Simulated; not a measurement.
# HgI: response to strain, part 2 of 2

Aim: deform HgI (zz strain of +1 %) and compute stress, forces and field gradients with LAPW, PAW and all-electron datasets made for the crystal.

DFT LDA; a database cell (COD). «Crystal datasets» are all-electron PAW datasets made for this crystal. The steps go on from the part before.

**5. All-electron PAW on datasets made for the crystal**

File input.yaml:

```yaml
crystal:
  lattice:
    - [-2.46, 2.46, 5.86305]
    - [2.46, -2.46, 5.86305]
    - [2.46, 2.46, -5.86305]
  atoms:
    - { symbol: Hg, position: [0.116, 0.116, 0.0] }
    - { symbol: Hg, position: [0.884, 0.884, 0.0] }
    - { symbol: I, position: [0.347, 0.347, 0.0] }
    - { symbol: I, position: [0.653, 0.653, 0.0] }
kpoints:
  mp_grid: { grid: [8, 8, 8] }
scf:
  occupations: { method: fermi_dirac, width: 0.02 }
hamiltonian:
  xc: lda
  pseudopotentials: { kind: all_electron, datasets: crystal }
output:
  forces: true
  stress: true
  eigenvalues: true
  efg: { contact_densities: true }
```

The run is started by

```bash
$ dft run input.yaml --threads 1 --pin off --max-ram 4096MiB --backend cpu --events-out ev --progress --plain --runs-dir out
```

The log of the run:

```text
hamiltonian.pseudopotentials.datasets: crystal makes datasets for this crystal and solves the spheres of its atoms anew in each pass: cutoff 240.0 eV, the density's 960.0 eV; for an error of 0.50 meV an atom under PBE, 2.0 meV for the cell; an energy difference from a run of another recipe may be off by several times the error for the cell, under r2SCAN by more, where some 0.1 meV an atom stays at smaller errors; I in spheres of 1.344 Å, 7 of its electrons in bands, 10 on its site; Hg in spheres of 1.360 Å, 12 of its electrons in bands, 8 on its site; only band paths and densities of states list, in semicore columns, the levels of the semicore shells that are solved separately: 4d of I, 5s of Hg, 5p of Hg
I, Hg: output.efg is read without spin–orbit coupling, which moves field gradients at and beside such atoms by some per cent and up to a factor of two; PAW files take it under magnetization.noncollinear and magnetization.spin_orbit
Engine: dft
Pseudopotentials: kind: all_electron
Pseudopotential: Hg, paw, valence charge 20, recommended cutoff 240 eV (normal), Koelling and Harmon's equation, gaussian nucleus
Pseudopotential: I, paw, valence charge 17, recommended cutoff 240 eV (normal), Koelling and Harmon's equation, gaussian nucleus
Functional definition: SPW92
  exchange = slater_x
  correlation = pw_c
Crystal: 4 atoms, lattice volume = 141.923 Å³
Basis set: ecut = 240 eV, 1219 PW (Γ)
Bands: 23, of which v1, the nominal top of the filled ones, is band 19 counted from 1 (18 counted from 0)
Symmetry: 16 space group operations
Space group: I4/mmm (ITA 139), of the structure as read, at distance tolerance 5.2e-5 Å
k-points: 59 of 512
Non-local potential: Hg, projectors of the file, l = 0: 1, l = 1: 1, l = 2: 2
Non-local potential: I, projectors of the file, l = 0: 1, l = 1: 1
PAW form: soft (Blöchl's): semilocal exchange-correlation on the pseudo side does not see the compensation charge
PAW one-centre angular grid: Hg, 590 points (default); XC on its mesh's 1809 points in the sphere
PAW one-centre angular grid: I, 110 points (default); XC on its mesh's 1851 points in the sphere
Initial density: superposition of atomic densities (neutral atoms: chi_scale 0, normalization atom)
Initial wavefunctions: pseudopotential atomic-orbital guess
Functional: x = slater, c = lda
iter 1 solved again at ethr=4.01e-3 eV; its pass at ethr=1.00e-1 eV (dr2=1.52e0 eV) is discarded
SCF iter   1: F=—  HF=-1454049.281501 eV  |F-HF|=—  |Δ(HF+E_count)|=         —  Δρ=2.24e-2  dr2=1.40e0  ethr=4.01e-3  ⟨swp⟩=5.2  Hψ=7375  notcnv=0
preconditioner: auto → Resta (q_TF=auto, 2.190 Å⁻¹)  ε∞=6.0  [insulator: Δε(μ)=1.650 eV  Ē_g=8.617 eV  σ=0.020 eV  W_gap=1.00  n_scr=32 (ndim 8)  ℏωp=19.2 eV  f_vac=0.018  D(μ)=0.00/eV (n_scr^D=0)  ε∞_Penn≈6.0]
SCF iter   2: F=—  HF=-1454048.876910 eV  |F-HF|=—  |Δ(HF+E_count)|=   4.05e-1  Δρ=1.03e-2  dr2=2.68e-1  ethr=3.67e-3  ⟨swp⟩=3.1  Hψ=2944  notcnv=0  defer=1
iter 3 solved again at ethr=2.57e-5 eV; its pass at ethr=7.05e-4 eV (dr2=9.76e-3 eV) is discarded
SCF iter   3: F=—  HF=-1454048.779424 eV  |F-HF|=—  |Δ(HF+E_count)|=   9.75e-2  Δρ=2.52e-3  dr2=9.81e-3  ethr=2.57e-5  ⟨swp⟩=2.7  Hψ=6550  notcnv=0  defer=8
SCF iter   4: F=—  HF=-1454048.776914 eV  |F-HF|=—  |Δ(HF+E_count)|=   2.51e-3  Δρ=1.54e-3  dr2=2.67e-3  ethr=2.57e-5  ⟨swp⟩=3.1  Hψ=3241  notcnv=0  defer=6
SCF iter   5: F=—  HF=-1454048.777006 eV  |F-HF|=—  |Δ(HF+E_count)|=   9.13e-5  Δρ=3.11e-4  dr2=1.79e-4  ethr=7.03e-6  ⟨swp⟩=3.1  Hψ=3298  notcnv=0  defer=4
SCF iter   6: F=—  HF=-1454048.776921 eV  |F-HF|=—  |Δ(HF+E_count)|=   8.44e-5  Δρ=8.09e-5  dr2=1.11e-5  ethr=4.72e-7  ⟨swp⟩=3.1  Hψ=3142  notcnv=0  defer=3
SCF iter   7: F=—  HF=-1454048.776924 eV  |F-HF|=—  |Δ(HF+E_count)|=   2.62e-6  Δρ=5.15e-5  dr2=4.46e-6  ethr=2.91e-8  ⟨swp⟩=3.0  Hψ=2665  notcnv=0  defer=2
SCF iter   8: F=—  HF=-1454048.776924 eV  |F-HF|=—  |Δ(HF+E_count)|=   6.36e-7  Δρ=1.14e-5  dr2=2.29e-7  ethr=1.17e-8  ⟨swp⟩=3.0  Hψ=2808  notcnv=0  defer=2
SCF iter   9: F=-1454048.776924 eV  HF=-1454048.776924 eV  |F-HF|=5.59e-9  |Δ(HF+E_count)|=   3.98e-8  Δρ=3.37e-6  dr2=2.08e-8  ethr=6.03e-10  ⟨swp⟩=3.0  Hψ=2981  notcnv=0  defer=1
SCF 1 converged in 9 iterations: F = -1454048.776921 eV  dr2 = 2.08e-8
  Residual-converged pass: ⟨swp⟩=3.7  Hψ=3355  notcnv=0  max |occ|·‖R‖ = 6.6e-6 eV (tolerance 6.7e-6 eV)  dr2=2.08e-8  dr2_onsite=7.63e-9  max |Δocc| = 6.2e-21
SCF converged after 9 iterations
Free energy (F): -1454048.776921 eV
Harris-Foulkes:  -1454048.776921 eV  (|F-HF|=5.59e-9)
Internal energy: -1454048.776921 eV  (E = F + TS)
E sigma→0 (E₀):  -1454048.776921 eV
Past the cutoff: the bands carry plane waves up to 1.75 times it, of which those up to 1.5 times it add -0.000382 eV an atom, each by itself; the spheres take 0.000854 eV an atom off the energy for waves past 1.75 times it
By the cutoff:   a pressure is off by up to 0.009 GPa (1.2 times the spheres' own share and the shells' term, over an atom's volume, and 0.004 GPa: a bound that held against runs at twice the plane waves)
Past the cutoffs: a stress includes 0.0021 GPa for waves and charges beyond them, in addition to the slope of what the spheres take
In the spheres:  the bands' charges fall short by 1.5e-6 e at most (sound up to 1e-3), those of shells solved beside the bands by 1.9e-7 e (sound up to 5e-4)
Fermi energy:    9.384973 eV
--- Per-component energies (eV) ---
  The terms above E_closure are by the made datasets' own strengths, without shells solved beside the bands.
--- Forces (eV/Å), atoms counted from 1 ---
  atom   1  Hg     0.00000000     0.00000000    -0.86540637
  atom   2  Hg     0.00000000     0.00000000     0.86540637
  atom   3  I     -0.00000000     0.00000000     0.16942567
  atom   4  I      0.00000000    -0.00000000    -0.16942567
  max |Σ_I F_I| component: 6.51e-18 eV/Å
--- Stress (GPa, compression-positive) ---
       -1.505974       0.000000       0.000000
        0.000000      -1.505974       0.000000
       -0.000000      -0.000000      -3.240858
  P = ⅓ Tr σ = -2.0843 GPa (-20.843 kbar)
  It holds what live shells' own plane waves past their cutoff add
--- PAW observables at the nuclei: V_zz in 10²¹ V/m², potentials from the cell's mean, atoms counted from 1 ---
  atom   1  Hg V_zz =   -39.326391   η = 0.0000   by run symmetry: allowed
            electrostatic potential = -16781.217233 V   contact ρ = 14066307.110025 e/Å³
  atom   2  Hg V_zz =   -39.326391   η = 0.0000   by run symmetry: allowed
            electrostatic potential = -16781.217233 V   contact ρ = 14066307.110025 e/Å³
  atom   3  I  V_zz =   +49.395386   η = 0.0000   by run symmetry: allowed
            electrostatic potential = -8884.585381 V   contact ρ = 1597440.108759 e/Å³
  atom   4  I  V_zz =   +49.395386   η = 0.0000   by run symmetry: allowed
            electrostatic potential = -8884.585381 V   contact ρ = 1597440.108759 e/Å³
--- Band table (eV; the first three rows and the last of 59) ---
  k-point 0: bands = ["-3.6802", "-2.8576", "1.7832", "2.7213", "2.7213", "3.1863", "3.2024", "3.3112", "3.3361", "3.3361", "3.3598", "3.6646", "5.4141", "5.6963", "5.8922", "7.1418", "7.1418", "7.7248", "7.7248", "11.6197"]
  k-point 1: bands = ["-3.6264", "-2.8783", "1.7887", "2.6947", "2.7189", "3.1613", "3.2121", "3.2814", "3.2878", "3.3584", "3.4102", "3.6296", "5.1188", "5.5076", "5.9558", "7.0192", "7.6475", "7.7012", "8.1927", "11.6327"]
  k-point 2: bands = ["-3.4985", "-2.9362", "1.7981", "2.6357", "2.7138", "3.1408", "3.2390", "3.2511", "3.2628", "3.3839", "3.4586", "3.5834", "4.7707", "5.4398", "6.2249", "6.7402", "7.4425", "8.0039", "8.4225", "11.7058"]
  k-point 58: bands = ["-3.3877", "-3.1721", "1.7723", "2.6345", "2.6345", "3.1628", "3.2126", "3.2249", "3.3201", "3.3514", "3.5075", "3.5075", "4.5974", "6.3359", "6.6193", "6.6193", "7.8781", "8.1512", "8.1512", "10.8753"]
```

Wall time 16 s (1 thread of Intel Xeon 6975P-C (Granite Rapids), shared host); peak memory 0.79 GiB.

Read from it: pressure -2.08 GPa; gap on the k mesh 1.37 eV; largest force 0.865 eV/Å; Vzz Hg1 -39.3 (η = 0.00), I3 49.4 (η = 0.00) (10²¹ V/m²).

**6. Side by side**

Stress (GPa, compression positive):

| method | xx | yy | zz | yz | xz | xy |
| --- | --- | --- | --- | --- | --- | --- |
| LAPW | -1.51 | -1.51 | -3.24 | 0.00 | 0.00 | 0.00 |
| PAW | -1.51 | -1.51 | -3.24 | 0.00 | 0.00 | 0.00 |
| crystal datasets | -1.51 | -1.51 | -3.24 | 0.00 | 0.00 | 0.00 |

Forces (eV/Å):

| atom | LAPW x | LAPW y | LAPW z | PAW x | PAW y | PAW z | crystal datasets x | crystal datasets y | crystal datasets z |
| --- | --- | --- | --- | --- | --- | --- | --- | --- | --- |
| Hg1 | 0.000 | 0.000 | -0.866 | 0.000 | 0.000 | -0.865 | 0.000 | 0.000 | -0.865 |
| Hg2 | 0.000 | 0.000 | 0.866 | 0.000 | 0.000 | 0.865 | 0.000 | 0.000 | 0.865 |
| I3 | 0.000 | 0.000 | 0.169 | 0.000 | 0.000 | 0.170 | 0.000 | 0.000 | 0.169 |
| I4 | 0.000 | 0.000 | -0.169 | 0.000 | 0.000 | -0.170 | 0.000 | 0.000 | -0.169 |

| method | pressure (GPa) | gap on the k mesh (eV) | largest force (eV/Å) | Vzz Hg1 (10²¹ V/m²) | Vzz I3 (10²¹ V/m²) | SCF cycles, by the record's count |
| --- | --- | --- | --- | --- | --- | --- |
| LAPW | -2.08 | 1.37 | 0.866 | – | – | 9 |
| PAW | -2.09 | 1.36 | 0.865 | -39.67 | 48.85 | 7 |
| crystal datasets | -2.08 | 1.37 | 0.865 | -39.33 | 49.40 | 9 |

**7. Results**

What follows sums up all 2 parts.

```
                                 quantity                                              value
                                 pressure  LAPW -2.08, PAW -2.09, crystal datasets -2.08 GPa
largest shear or deviatoric stress (LAPW)                                           1.16 GPa
```

The largest part of the stress beyond the pressure is 1.16 GPa in size, in the zz component; the atoms are carried along and not relaxed. No run of the undeformed cell stands beside it, so pressure and stress hold what the given cell had before the change, as far as its symmetry allows. PAW: stress within 0.01 GPa of LAPW, forces within 1 meV/Å. Crystal datasets: stress within 0.01 GPa of LAPW, forces within 1 meV/Å. Spin-orbit coupling is left out, though the cell holds Hg; in elements this heavy it can shift bands and gaps by tenths of an eV.

The gaps are Kohn-Sham values of a semilocal functional, not quasiparticle or optical gaps. Such gaps usually fall short of the measured ones; spin-orbit coupling, left out here, narrows gaps with Hg, I, so the two errors partly cancel.
